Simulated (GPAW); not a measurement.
Runs of GPAW 26.7.0 on CaZn. Symmetry: P-6m2, No. 187, hexagonal system. Conventional cell: a = 3.918 Å, b = 3.918 Å, c = 4.331 Å, α = 90.00°, β = 90.00°, γ = 120.00°. Zn (site symmetry -6m2) is surrounded by 6 Ca at 3.13 Å. Ca (site symmetry -6m2) is surrounded by 6 Zn at 3.13 Å. The cell comes from a database or a generator and needn't be the stable form of this composition.

```tsv
task	level	potentials or basis	smearing	smearing order	eigensolver	band path	band points	gap on the mesh (eV)	pressure (GPa)
single point	PBE	GPAW PAW data sets (gpaw-data 1.2.1), pw	gaussian 0.05 eV	-	-	-	-	none	(a)
band structure	BLYP+D4	PAW data sets generated in the run's folder for this functional, pw	methfessel-paxton 0.2 eV	1	davidson	GMKGALHA,LM,KH	60	-	(b)
electrostatic potential	r2SCAN+D3(BJ)	GPAW PAW data sets (gpaw-data 1.2.1), pw	methfessel-paxton 0.2 eV	1	-	-	-	none	-1.5
single point	RPBE	the program's PAW data sets (release 1.2.1) made for this functional, pw	gaussian 0.02 eV	-	-	-	-	none	1.2
single point	RPBE	the program's PAW data sets (release 1.2.1) made for this functional, pw	gaussian 0.05 eV	-	-	-	-	none	1.3
```

Alike in all rows: no spin polarisation; cell as given; k mesh 8 × 8 × 6; cutoff (eV) 600.

Q: Estimate the missing entries.

A: (a) -0.2; (b) -0.7.

Caveats: this smearing can pin the Fermi level at a band edge (some runs); pairwise dispersion overbinds metals, which lowers pressure and volume (some runs); the PAW data sets were made with another functional, which shifts forces and pressure a little (some runs).

A gap of «none» marks a metal or a gap under the smearing width.

Run times: 5 timed runs behind this (inputs of 2 atoms) took 22 to 96 s of wall time each (median 23 s), on one thread of Arm Neoverse V2. Among them: PBE single point, 22 s; RPBE single point (2 runs), 22 to 23 s each; BLYP+D4 band structure, 76 s. Each time covers all that its run computed. The hosts were shared with other jobs, which can slow a run.
